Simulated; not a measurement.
Cr2C:

```
CELL_PARAMETERS angstrom
2.81554 0.00000 0.00000
-1.40777 2.43833 0.00000
0.00000 0.00000 4.23092
ATOMIC_POSITIONS crystal
Cr 0.33333 0.66667 0.75329
Cr 0.66667 0.33333 0.24671
C 0.00000 0.00000 0.50000
```

The cell comes from a database or a generator and needn't be the stable form of this composition.

Below is the output of the program for this cell. Logs are shortened: lines on timing, memory, paths and dates and some standing lists are left out, and cuts for length are marked.

```text
Warning: RAYON_NUM_THREADS=2 ignored (pool sized by the plan → 2); use --threads N
Engine: dft, x86_64-unknown-linux-gnu
Pseudopotentials: kind: paw
Pseudopotential: Cr, paw, valence charge 14, recommended cutoff 420 eV (normal), Cr.paw
Pseudopotential: C, paw, valence charge 4, recommended cutoff 420 eV (normal), C.paw
Functional definition: PBEsol
  exchange = pbesol_x
  correlation = pbesol_c
Crystal: 3 atoms, lattice volume = 29.046 Å³
Basis set: ecut = 420 eV, 579 PW (Γ), exchange–correlation on 40×40×60 points (8 copies of the dense FFT grid, shifted against one another)
Bands: 23, of which v1, the nominal top of the filled ones, is band 16 counted from 1 (15 counted from 0)
Symmetry: 12 space group operations
Space group: P-3m1 (ITA 164), of the structure as read, at distance tolerance 3.1e-5 Å
Magnetic group: BNS 164.85 (UNI 1315), of the structure as read, at distance tolerance 3.1e-5 Å
k-points: 84 of 726
Non-local potential: Cr, projectors of the file, l = 0: 3, l = 1: 2, l = 2: 3, l = 3: 1
Non-local potential: C, projectors of the file, l = 0: 2, l = 1: 2, l = 2: 1
PAW form: soft (Blöchl's): semilocal exchange-correlation on the pseudo side does not see the compensation charge
PAW frozen core: Cr, regenerated for the run's functional, and the local potential with it (the file was generated under x = pbe(κ = 0.804, μ = 0.2195149727645171), c = pbe(β = 0.06672455060314922))
PAW frozen core: C, regenerated for the run's functional, and the local potential with it (the file was generated under x = pbe(κ = 0.804, μ = 0.2195149727645171), c = pbe(β = 0.06672455060314922))
PAW one-centre angular grid: Cr, 590 points (default); XC on 64 Gauss nodes
PAW one-centre angular grid: C, 110 points (default); XC on 64 Gauss nodes
Initial density: superposition of atomic densities (chi_scale 0.1, normalization cell, long waves kept (reshape's long-wave potential 0.02 eV rms))
Starting moments: Σ|m| = 6 μB on 2 of 3 sites
Initial wavefunctions: pseudopotential atomic-orbital guess
[... 131 lines left out ...]
Per-site moments (μB) at R_I (Å): [(1.0006431295223989e-8, 0.7969418550395225), (1.000643145664291e-8, 0.7969418550395225), (-5.160884718075988e-9, 0.7969418550395225)]
Free energy (F): -6945.435424 eV
Harris-Foulkes:  -6945.435424 eV  (|F-HF|=8.19e-12)
Internal energy: -6945.419528 eV  (E = F + TS)
E sigma→0 (E₀):  -6945.427476 eV
Entropy (-TS):   -0.015896 eV (-5.299 meV/atom)
Fermi energy:    18.538371 eV
--- Per-component energies (eV) ---
  E_band       = -283.776754
  E_kinetic    = 780.071870
  E_local      = -2557.551871  (includes V_loc(G=0)·N_el)
  E_nonlocal   = 186.606590
  E_hartree    = 1104.373304
  E_xc         = -328.156615
  E_vxc        = -418.799693  (∫ρ·V_xc dr)
  E_paw        = -2428.624014  (= ΣΔE_a)
  E_vpaw       = -482.850766  (= ΣTr[D̂ρ^β])
  E_aug_tail   = 0.000642  (compensation charges beyond the density's cutoff)
  E_ewald      = -3702.480532
  E_core_change = 0.341100  (= ΣΔE_core)
  E_smearing   = -0.015896  (= −TS)
  E_closure    = 0.000000  (closes the sum)
  Σ components = -6945.435424   (vs F -6945.435424, Δ=0.00e0)
--- Forces (eV/Å), atoms counted from 1 ---
  atom   1  Cr     0.00000000     0.00000000     0.00000341
  atom   2  Cr    -0.00000000    -0.00000000    -0.00000341
  atom   3  C      0.00000000     0.00000000     0.00000000
  max |Σ_I F_I| component: 7.40e-17 eV/Å
--- Stress (GPa, compression-positive) ---
        1.998667      -0.000000       0.000000
       -0.000000       1.998667       0.000000
        0.000000       0.000000       1.998694
  P = ⅓ Tr σ = 1.9987 GPa (19.987 kbar)
--- Band table (eV; the first three rows and the last of 168) ---
  k-point 0 ↑: bands = ["-53.2910", "-53.1651", "-25.0440", "-24.6093", "-24.6093", "-24.5128", "-24.5128", "-24.4060", "4.7211", "11.6820", "14.4955", "14.4955", "16.0757", "17.6238", "17.6238", "17.6707", "17.7447", "17.7447", "18.9350", "18.9350", "21.0827", "24.8025", "24.8025"]
  k-point 1 ↑: bands = ["-53.2826", "-53.1736", "-25.0028", "-24.6029", "-24.6029", "-24.5192", "-24.5192", "-24.4501", "4.8275", "11.4486", "14.4174", "14.4174", "16.1085", "17.4540", "17.4540", "17.5227", "17.9465", "17.9465", "19.1350", "19.1350", "21.5799", "24.5855", "24.5855"]
  k-point 2 ↑: bands = ["-53.2597", "-53.1968", "-24.8894", "-24.5857", "-24.5857", "-24.5692", "-24.5364", "-24.5364", "5.0588", "10.9677", "14.2814", "14.2814", "16.2883", "17.1414", "17.1414", "17.1966", "18.5113", "18.5113", "19.3455", "19.3455", "22.5358", "24.1390", "24.1390"]
  k-point 83 ↓: bands = ["-53.1772", "-53.1771", "-24.9393", "-24.9379", "-24.7941", "-24.7800", "-24.5172", "-24.5169", "7.2362", "12.1328", "12.6975", "13.6330", "16.5211", "16.5708", "16.7720", "18.1240", "18.9784", "19.2075", "20.5725", "20.8767", "22.3037", "22.5781", "25.1773"]
--- Relaxed structure (6 steps of the walk, 6 accepted, 2 SCFs on fresh bases) ---
  F+E_penalty+E_count = -6945.43542372 eV   max|allowed force component| = 3.406e-6 eV/Å   (the final SCF, on the basis selected at the relaxed cell)
  cell:  # Å, volume = 28.3563 Å³
    - [2.7900968898577987, -1.8825502425252834e-33, -5.378261049381922e-18]
    - [-1.3950484449288993, 2.416294785636807, 2.68913052469096e-18]
    - [-8.081931502095236e-18, 3.843334058430224e-33, 4.206100871748606]
  atoms:
    - { symbol: Cr, position: [0.33333333333333326, 0.6666666666666665, 0.7535875859123488] }
    - { symbol: Cr, position: [0.6666666666666666, 0.33333333333333326, 0.24641241408765113] }
    - { symbol: C, position: [-1.925929944387236e-34, -7.130657902052794e-35, 0.5] }
```

Q: Write the input and the command behind it.

A: Relaxation of cell and atoms with PBEsol, collinear spin, ferromagnetic start. The files as run (others can give the same):

input.yaml
```yaml
crystal:
  lattice:
    - [2.815536182, 0.0, 0.0]
    - [-1.407768091, 2.4383258589, 0.0]
    - [0.0, 0.0, 4.23091597]
  atoms:
    - { symbol: Cr, position: [0.3333333333, 0.6666666667, 0.7532927], spin: 3.0 }
    - { symbol: Cr, position: [0.6666666667, 0.3333333333, 0.2467073], spin: 3.0 }
    - { symbol: C, position: [0.0, 0.0, 0.5] }
hamiltonian:
  xc: pbesol
  pseudopotentials: { kind: paw }
magnetization:
  spin_polarized: true
kpoints:
  mp_grid: { grid: [11, 11, 6] }
scf:
  occupations: { method: fermi_dirac, width: 0.05 }
output:
  forces: true
  stress: true
  eigenvalues: true
relax:
  f_tol: 0.01
  max_steps: 40
  cell: { stress_tol: 0.05, p_target: 2.0 }
```

Potentials or basis: built-in PAW.
The run is started by
```bash
$ dft run input.yaml --threads 2 --pin off --max-ram 5632MiB --backend cpu --events-out ev --progress --plain --runs-dir out
```

Caveat: the starting moments collapsed, and a magnetic state may lie lower; the plane-wave basis is chosen anew once the cell has moved, so the energies of steps on either side of that aren't comparable; the PAW data sets come from PBE, with cores solved anew for the run's functional, which leaves a small shift of forces and pressure; the starting moments weren't kept.

The PBEsol cell relaxation behind this (3 atoms in its input) took 18 s of wall time on 2 threads of Intel Xeon 6975P-C (Granite Rapids), with a peak memory of 0.45 GiB. The host was shared, so the time is rough. The program was a development build.
